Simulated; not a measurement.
## ZnCdSe₂ and its competing phases

Method: DFT PBE, scalar-relativistic, plane waves, PAW. All cells share a 420 eV cutoff and Γ-centred k meshes spaced at most about 0.3 Å⁻¹ (2π included). No spin polarisation.

Energies over the elements count from the elements' standard structures at the same level, with no fitted energy shifts.

These are static total energies at zero pressure. The reference form of Se is held partly by dispersion forces, which this level lacks.

The competitors are the elements and 9 reference phases of this chemical system (from databases or known types, among them CdSe, CdSe2, Zn3Cd, Zn3CdSe4, Zn4CdSe5, ZnCd3Se4, ZnCdSe2, ZnSe), relaxed at the same level; other known phases may be missing.

The candidate was reached from: CdSnAs2 type (P-4m2).

Space group P-4m2 (No. 115). a = 4.196 Å, b = 4.196 Å, c = 6.020 Å, α = 90.00°, β = 90.00°, γ = 90.00°
```
atom  site  symmetry       x       y       z
  Zn    1c      -4m2  0.5000  0.5000  0.5000
  Cd    1a      -4m2  0.0000  0.0000  0.0000
  Se    2g      2mm. 0.0000  0.5000  0.7270
```

Q: Is it stable, and against what?

A: Not stable. Its formation energy is -0.660 eV/atom. The lowest competing mixture at this composition is this:

```csv
phase,space group,source,share of atoms,ΔE_f (eV/atom)
CdSe,F-43m (No. 216),Materials Project,0.5000,-0.633
ZnSe,F-43m (No. 216),Materials Project,0.5000,-0.713
```

The mixture lies at -0.673 eV/atom, and the candidate lies 13 meV/atom above it. The same end was reached from a Materials Project cell. Such a margin is small enough for a metastable phase. Checks: phonons real on a 2×2×1 q mesh, imaginary between its points (to 18i cm⁻¹, which can come from the interpolation).
